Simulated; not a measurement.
A run of the program is set up as follows.

The input input.yaml:

```yaml
crystal:
  lattice:
    - [-2.0035, 2.0035, 4.816]
    - [2.0035, -2.0035, 4.816]
    - [2.0035, 2.0035, -4.816]
  atoms:
    - { symbol: La, position: [0.0, 0.0, 0.0] }
    - { symbol: Ni, position: [0.25, 0.75, 0.5], spin: 1.0 }
    - { symbol: Ni, position: [0.75, 0.25, 0.5], spin: 1.0 }
    - { symbol: P, position: [0.624, 0.624, 0.0] }
    - { symbol: P, position: [0.376, 0.376, 0.0] }
hamiltonian:
  xc: pbe
  pseudopotentials: { kind: paw }
magnetization:
  spin_polarized: true
kpoints:
  mp_grid: { grid: [9, 9, 9] }
scf:
  occupations: { method: fermi_dirac, width: 0.05 }
output:
  forces: true
  stress: true
  eigenvalues: true
  write_density: true
  write_potential: true
  elf: true
  volumetric_format: npy
relax:
  f_tol: 0.01
  max_steps: 40
  cell: { stress_tol: 0.05, p_target: 5.0 }
```

Potentials or basis: built-in PAW.

The run is started by

```console
$ dft run input.yaml --threads 2 --pin off --max-ram 5632MiB --backend cpu --events-out ev --progress --plain --runs-dir out
```

What does it give for the relaxed cell?

a = 5.516 Å, b = 5.516 Å, c = 5.516 Å, α = 137.81°, β = 137.81°, γ = 61.19°.

Predict the band gap on the k mesh.

none (metal or under the smearing width).

Estimate the absolute moment.

0.00 μB per cell.

The path:
| step | energy change (eV) | largest force (eV/Å) | volume (Å³) |
| --- | --- | --- | --- |
| 1 | 0.0000 | 0.6715 | 77.33 |
| 2 | 0.0077 | 0.4093 | 75.00 |
| 3 | 0.0147 | 0.1895 | 74.49 |
| 4 | 0.0001 | 0.0328 | 74.79 |
| 5 | -0.0007 | 0.0036 | 74.80 |
| 6 | -0.0015 | 0.0004 | 74.83 |
| 7 | -0.0010 | 0.0003 | 74.83 |

Caveat: the plane-wave basis is chosen anew once the cell has moved, so the energies of steps on either side of that aren't comparable; the starting moments weren't kept. Spin-orbit coupling is left out, which matters for the levels of La.

The PBE cell relaxation behind this (5 atoms in its input) took 2.5 min of wall time on 2 threads of Arm Neoverse V1, with a peak memory of 0.65 GiB. The host was shared, and the program was a development build.
